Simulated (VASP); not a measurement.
## HoAs under changes of volume

One of the cells (24.480 Å³/atom); the others are scaled copies at fixed shape and fractional positions:

```
CELL_PARAMETERS angstrom
0.00000 2.90360 2.90360
2.90360 0.00000 2.90360
2.90360 2.90360 0.00000
ATOMIC_POSITIONS crystal
Ho 0.50000 0.50000 0.50000
As 0.00000 0.00000 0.00000
```

```yaml
Program: VASP 6.6.1
Functional: PBE
Potentials_or_basis: VASP PAW PBE potentials, release 64 (Ho, As)
Cutoff: 520 eV
k_mesh: 8 × 8 × 8
Occupations: fermi-dirac, width 0.05 eV
Spin: collinear spin, ferromagnetic start
Starting_moments: "[4.0, 0.0] μB"
```

```csv
volume (Å³/atom),energy over the lowest point (meV/atom),pressure (GPa),moment (μB per cell)
22.560,?,?,?
23.040,15.63,6.1,3.88
23.520,0.00,4.3,3.87
24.480,43.41,1.5,3.81
24.960,40.78,0.2,3.81
25.440,41.82,-0.9,3.80
```

**Question.** What does the run at 22.560 Å³/atom give?

**Answer.** Energy over the lowest point 36.76 meV/atom; pressure 8.0 GPa; moment 3.88 μB per cell.

The energies don't lie on one smooth curve, so no fit is given. The run at 24.480 Å³/atom lies farthest off, from a change of basis, grid or state.

Energies are extrapolated to zero smearing.

Caveats: the magnetic or orbital state may not be the lowest; without U or exact exchange the f levels are misplaced, which can close gaps and shift moments and volumes.

Cost: 6 timed runs behind this (PBE equation of state; inputs of 2 atoms) took 2 to 4 min of wall time each (median 3 min), on one MPI rank of Intel Xeon Platinum 8488C (Sapphire Rapids). Launch command: `mpirun -np 1 vasp_std > vasp.out`. The hosts were shared with other jobs.
